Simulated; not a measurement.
## How much do the gradients of PbSe with Mg replacing Pb depend on the method?

Cell: a supercell of PbSe (rock salt type, Fm-3m) built from an entry of the Crystallography Open Database (COD), with the ions relaxed around the defect (PBE).

```cif
data_MgPb26Se27
_symmetry_space_group_name_H-M 'Fm-3m'
_symmetry_Int_Tables_number 225
_cell_length_a 18.3639
_cell_length_b 18.3639
_cell_length_c 18.3639
_cell_angle_alpha 90.000
_cell_angle_beta 90.000
_cell_angle_gamma 90.000
loop_
_atom_site_label
_atom_site_type_symbol
_atom_site_symmetry_multiplicity
_atom_site_Wyckoff_symbol
_atom_site_fract_x
_atom_site_fract_y
_atom_site_fract_z
Mg Mg 4 a 0.0000 0.0000 0.0000
Pb2 Pb 48 h 0.1655 0.1655 0.0000
Pb5 Pb 32 f 0.3334 0.1666 0.1666
Pb15 Pb 24 e 0.5000 0.5000 0.3313
Se28 Se 32 f 0.1665 0.1665 0.1665
Se30 Se 24 e 0.5000 0.5000 0.1551
Se32 Se 48 i 0.5000 0.3337 0.3337
Se41 Se 4 b 0.5000 0.5000 0.5000
```

One atom of each set is listed; the run and its k-mesh use a cell of 54 atoms with edges of 12.99, 12.99, 12.99 Å.

First run. All values are calculated (DFT, PBE, plane waves and PAW, scalar-relativistic, 420 eV cutoff, Γ-centred 2×2×2 k-points, Fermi–Dirac smearing 0.01 eV), not measured.

```
site  V_zz (10²¹ V/m²)     η
  Mg              0.00     –
 Pb2              1.21  0.07
 Pb5            -0.026  0.00
Pb15             10.52  0.00
Se28              0.40  0.00
Se30             -3.67  0.00
Se32             -0.94  0.91
```

Second run. The same atoms and settings, except that the functional is r2SCAN and the cutoff is 500 eV.

**Question.** What does the second run give?

**Answer.** 

```csv
site,V_zz,η,change of V_zz
Mg,0.00,–,0.00
Pb2,1.13,0.02,-0.08
Pb5,-0.040,0.00,-0.01
Pb15,10.80,0.00,+0.28
Se28,0.36,0.00,-0.04
Se30,-3.91,0.00,-0.24
Se32,0.91,0.93,–
```

The largest change of V_zz along a kept axis is on Pb15, from 10.52 to 10.80. In per cent, |V_zz| changes by -6 to +3 on Pb, +7 on Se (all sites that start above 0.5, bar those whose gradient vanishes or changes sign or whose main axis turns by over 40°). On Se32 the largest principal value lies along another axis in the second run, so the two V_zz can't be compared directly. Other sites without a gradient aren't listed.

The defect repeats with the cell of 54 atoms, so it feels its images: sites between two images don't show the values beside a lone defect, and zeros or small values of η there can come from the images' arrangement. The relaxation keeps the site symmetry m-3m of the start, so the impurity can't leave its site; a start off the site could end lower. Spin–orbit coupling is left out, which by the program's warning shifts gradients at and beside heavy atoms such as Pb by some per cent, and by up to a factor of two.
For the first run: With a gap of 0.4 eV on this mesh, small gradients can still move by 0.1 × 10²¹ V/m² or more as the k-mesh gets denser.
For the second run: With a gap of 0.7 eV on this mesh, small gradients can still move by 0.1 × 10²¹ V/m² or more as the k-mesh gets denser.

Of two timed runs behind this (inputs of 54 atoms), the shorter took 61 s of wall time and the longer 2.4 min, on 4 threads of AMD EPYC 9R45 (Zen 5) or Intel Xeon Platinum 8488C (Sapphire Rapids). Launch command: `dft run input.yaml --threads 4 --pin off --max-ram 10240MiB --backend cpu --events-out ev --progress --plain --runs-dir out`. The hosts were shared, and the program was a development build.
